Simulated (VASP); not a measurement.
Crystal: NbRu.

```
Ru Nb
1.0
     2.32893   -1.63712    0.00000
     2.32893    1.63712    0.00000
    -0.01449    0.00000    4.23709
Ru Nb
1 1
Direct
  0.50000 0.50000 0.50000
  0.00000 0.00000 0.00000
```

The cell comes from a database or a generator and needn't be the stable form of this composition.

| Property | Result |
| --- | --- |
| Program | VASP 6.6.1 |
| Task | relaxation of cell and atoms |
| Functional | r2SCAN |
| Potentials or basis | VASP PAW PBE potentials, release 64 (Ru_pv, Nb_sv) |
| Cutoff | 600 eV |
| k mesh | 10 × 10 × 6 |
| Occupations | methfessel-paxton, width 0.1 eV |
| Spin | no spin polarisation |

At the start: pressure -5.8 GPa; volume 16.15 Å³/atom.

Question: How do energy, volume and symmetry change on relaxing?

Answer: Over 13 steps the energy falls by 7.5 meV/atom and the volume is 15.75 Å³/atom (-2.5 %); space group Cmmm (No. 65, to 0.05 Å).

Step by step:
| step | energy change (eV) | largest force (eV/Å) | pressure (GPa) | volume (Å³) |
| --- | --- | --- | --- | --- |
| 1 | 0.0000 | 0.0000 | -5.80 | 32.31 |
| 2 | 0.0800 | 0.0000 | 17.07 | 29.65 |
| 3 | -0.0149 | 0.0000 | -0.13 | 31.53 |
| 4 | -0.0149 | 0.0000 | -0.06 | 31.52 |
| 5 | -0.0149 | 0.0000 | 0.06 | 31.50 |
| 6 | -0.0150 | 0.0000 | 0.10 | 31.49 |
| 7 | -0.0150 | 0.0000 | 0.12 | 31.49 |
| 8 | -0.0150 | 0.0000 | 0.12 | 31.49 |
| 9 | -0.0150 | 0.0000 | 0.11 | 31.49 |
| 10 | -0.0150 | 0.0000 | 0.12 | 31.49 |
| 11 | -0.0150 | 0.0000 | -0.24 | 31.54 |
| 12 | -0.0150 | 0.0000 | -0.06 | 31.51 |
| 13 | -0.0150 | 0.0000 | -0.01 | 31.51 |

Final structure:
```yaml
crystal:
  lattice:
    - [2.31071, -1.62102, 0.00416]
    - [2.31071, 1.62102, 0.00416]
    - [-0.00681, 0.00000, 4.20580]
  atoms:
    - { symbol: Ru, position: [0.50000, 0.50000, 0.50000] }
    - { symbol: Nb, position: [0.00000, 0.00000, 0.00000] }
```

Caveat: the PAW data sets were made with another functional, which shifts forces and pressure a little.

Timing: the r2SCAN cell relaxation behind this (2 atoms in its input) took 38 min (wall time) on one MPI rank of Intel Xeon Platinum 8375C (Ice Lake). Launch command: `mpirun -np 1 vasp_std > vasp.out`. The host was shared with other jobs.
